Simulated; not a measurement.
**LiIn**

The computed numbers are results of PBE, scalar-relativistic (no spin polarisation) in a plane-wave PAW code at 420 eV, Γ-centred 8×8×8 mesh, 0.05 eV Gaussian smearing; PAW files: the program's generated set soft_2.

```
Li In
1.0
     0.00000    3.45112    3.45112
     3.45112    0.00000    3.45112
     3.45112    3.45112    0.00000
Li In
2 2
Direct
  0.00000 0.00000 0.00000
  0.25000 0.25000 0.25000
  0.50000 0.50000 0.50000
  0.75000 0.75000 0.75000
```

The chain of runs began from a cell as deposited in COD, expanded in volume.

Cell and atoms are those of this level's equilibrium.

Path: Γ–X–U | K–Γ–L–W–X, with Γ = (0.000, 0.000, 0.000), X = (0.500, 0.000, 0.500), U = (0.625, 0.250, 0.625), K = (0.375, 0.375, 0.750), L = (0.500, 0.500, 0.500), W = (0.500, 0.250, 0.750) in reciprocal vectors of the calculation's cell.

Problem. Is it a metal or an insulator, and if it has a gap, where are the band edges on this path?

Solution. A metal: bands cross the Fermi level.

Bands as a text map, energy in eV from the Fermi level (dashes), each leg drawn with the same width:
```
  4.86 |   ***       ***  *               ***      *    
  4.57 |  *           ***   *                           
  4.29 |    *           *  * *     **             *     
  4.00 |  *              *       *        ***           
  3.71 |** *             *  * *** **    **   *   *      
  3.43 |** *             **  ***********   ** *         
  3.14 |                   *  *  **          ****       
  2.86 | **             * * **                          
  2.57 |  *               ***    *        *             
  2.29 |                    *                           
  2.00 | **           **   * *    *         ****        
  1.71 |             *           * *     * *  * *       
  1.43 | *                  * * *   *     *  *   *      
  1.14 |*  *        *        ****    *****  *     *     
  0.86 | *         *        ***            *            
  0.57 |* * *     *       ** *****       **        *    
  0.29 |*  ***   *       *  * ** ***                *   
  0.00 |-*---************-----*-*-*-*****------------***
 -0.29 |                   *       *                    
 -0.57 | *                   *      ****                
 -0.86 |  *               *             **              
 -1.14 |                         *                      
 -1.43 |  **             *  **            *             
 -1.71 |                                 *              
 -2.00 |    *           *                  *            
 -2.29 |   * *      ****   *      *       * *           
 -2.57 |      ******        *                *       ***
 -2.86 |         **       *                *       **   
        Γ      X      UK       Γ       L       W       X
```

Timing: the PBE single point behind this (4 atoms in its input) needed 22 s of wall time on 2 threads of Arm Neoverse V2, with a peak memory of 0.41 GiB. Command: `dft run input.yaml --threads 2 --pin off --max-ram 2662MiB --backend cpu --events-out ev --progress --plain --runs-dir out`. The host was shared with other jobs. The program was a development build.
